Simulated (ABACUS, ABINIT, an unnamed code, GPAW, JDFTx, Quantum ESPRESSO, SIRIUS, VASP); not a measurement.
## YN: 9 runs at one level of theory

```
Y N
1.0
     0.00000    2.43850    2.43850
     2.43850    0.00000    2.43850
     2.43850    2.43850    0.00000
Y N
1 1
Cartesian
  0.0000 0.0000 0.0000
  2.4385 2.4385 2.4385
```

Alike in all runs: task single point; functional PBE; k mesh 9 × 9 × 9; occupations fermi-dirac, width 0.05 eV; no spin polarisation; no spin-orbit coupling. Pressure is positive in compression and, in plane waves, holds the error of the finite cutoff, which the unnamed code's Pulay term estimates and takes out.

| program and potentials | plane-wave cutoff (eV) | notes | pressure (GPa) |
| --- | --- | --- | --- |
| unnamed code, all-electron LAPW, scalar-relativistic | - | - | 2.98 |
| ABACUS, PseudoDojo NC SR 0.4.1 PBE standard, plane waves | 1143 | - | 2.88 |
| Quantum ESPRESSO, SSSP 1.3 efficiency PBE | 816 | - | 2.64 |
| VASP, PBE PAW files N, Y_sv, 520 eV | 520 | - | 2.78 |
| SIRIUS, PseudoDojo 0.4.1 PBE standard (scalar relativistic) | 1152 | - | 2.93 |
| unnamed code, unnamed-code PAW (earlier soft set) | 420 | Pulay term of +0.16 GPa included | 2.97 |
| GPAW, GPAW PAW data sets (gpaw-data 1.2.1) | 800 | - | 1.73 |
| JDFTx, PseudoDojo-SR-PBE-0.5-standard | 1143 | - | 2.93 |
| ABINIT, JTH PAW PBE v2.0 | 707 | - | 2.85 |

The pressure spans 1.73 (GPAW, GPAW PAW data sets (gpaw-data 1.2.1)) to 2.98 GPa (unnamed code, all-electron LAPW, scalar-relativistic), with all-electron results at 2.98.

The functional is the same throughout but for its coding, so the spread measures potentials, basis and numerics; runs on potential files found faulty are left out.

Run times (inputs of 2 atoms): PBE single point in the unnamed code (2 runs), 0.97 to 6.3 s each on one thread. Each time covers all that its run computed. The hosts were shared, so the times are rough. The unnamed code was a development build. Quantum ESPRESSO was version 7.5.
